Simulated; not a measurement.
A calculation with the program of TaC (native input, structure typed inline):

The input input.yaml:

```yaml
crystal:
  lattice:
    - [3.29372301, 0.0, 0.0]
    - [1.646861505, 2.8524477997, 0.0]
    - [1.646861505, 0.9508159332, 2.6893135762]
  atoms:
    - { symbol: Ta, position: [0.0, 0.0, 0.0] }
    - { symbol: C, position: [0.5, 0.5, 0.5] }
hamiltonian:
  xc: lda
  pseudopotentials: { kind: paw, source: dft }
kpoints:
  mp_grid: { grid: [10, 10, 10] }
scf:
  occupations: { method: methfessel_paxton, width: 0.1 }
output:
  forces: true
  stress: true
  eigenvalues: true
  xc_energy_on_converged_density: [pbe, pbesol, rpbe, revpbe, blyp, r2scan]
```

Potentials or basis: built-in PAW earlier set.

Run with:

```bash
$ dft run input.yaml --threads 2 --pin off --max-ram 5120MiB --backend cpu --events-out ev --progress --plain --runs-dir out
```

The cell isn't the ideal one: volume scaled by 1.15.

Question: Write the same calculation in another form: ASE script, structure from a P1 CIF.

Answer: As run:

run.py

```python
import json

import ase.io
import numpy as np

import dft as az

atoms = ase.io.read("TaC.cif")
atoms.info.pop("occupancy", None)

calculation = (
    az.Crystal.from_ase(atoms)
    .calculation()
    .kpoints(10, 10, 10)
    .functional("lda")
    .pseudopotentials(kind="paw", source="dft")
    .occupations(method="methfessel_paxton", width=0.1)
    .density()
    .potential()
    .output_files(volumetric_format="npy")
    .electron_localization_function()
    .xc_energy_on_converged_density(("pbe", "pbesol", "rpbe", "revpbe", "blyp", "r2scan"))
    .forces()
    .stress()
    .band_table(publish=True)
)
outcome = calculation.run(threads=2, events_out="events.jsonl")

report = outcome.report
for line in open("events.jsonl"):
    event = json.loads(line)
    if event["event"] == "scf_iter":
        d = event["data"]
        print(f"SCF {d['iter']:3d}  HF = {d['harris_foulkes_ev']:.6f} eV  dr2 = {d['dr2_ev']:.2e} eV")
    elif event["event"] in ("relax_step", "md_step"):
        d = event["data"]
        print(f"{event['event']} {d['step']:3d}  E = {d['lagrangian_ev']:.6f} eV")
np.set_printoptions(precision=5, suppress=True, linewidth=110)
print("converged:", report["converged"], "after", report["n_iterations"], "iterations")
print(f"free energy {report['free_energy_ev']:.6f} eV, Fermi level {report['fermi_energy_ev']:.4f} eV")
for key in ("band_edges_ev", "magnetization_mub", "site_moments_mub", "site_moments_nc_mub", "forces_ev_ang",
                "stress_gpa", "kpoints_frac", "eigenvalues_ev"):
    if report.get(key) is not None:
        print(key, np.array(report[key]), sep="\n")
```

File TaC.cif:

```cif
data_TaC
_cell_length_a 3.29372301
_cell_length_b 3.29372301
_cell_length_c 3.29372301
_cell_angle_alpha 60.00000000
_cell_angle_beta 60.00000000
_cell_angle_gamma 60.00000000
_space_group_name_H-M_alt 'P1'
_space_group_name_Hall 'P 1'
_space_group_IT_number 1
loop_
_space_group_symop_operation_xyz
'x,y,z'
loop_
_atom_site_label
_atom_site_type_symbol
_atom_site_symmetry_multiplicity
_atom_site_Wyckoff_symbol
_atom_site_fract_x
_atom_site_fract_y
_atom_site_fract_z
_atom_site_occupancy
Ta1 Ta 1 a 0.0000000000 0.0000000000 0.0000000000 1
C1 C 1 a 0.5000000000 0.5000000000 0.5000000000 1
```

Potentials or basis: built-in PAW earlier set.

Launch:

```console
$ python run.py
```

Both were run:

|  | native input, structure typed inline | ASE script, structure from a P1 CIF |
| --- | --- | --- |
| Pressure | -41.1 GPa | -41.1 GPa |
| Band gap on the k mesh | none (metal or under the smearing width) | none (metal or under the smearing width) |

Keys that steer only the numerical path or the files written may differ.

Of two timed runs behind this (inputs of 2 atoms), the shorter needed 2.1 s of wall time and the longer 3.5 s, on 2 threads of Arm Neoverse V1. The hosts were shared, so the times are rough. The program was a development build.
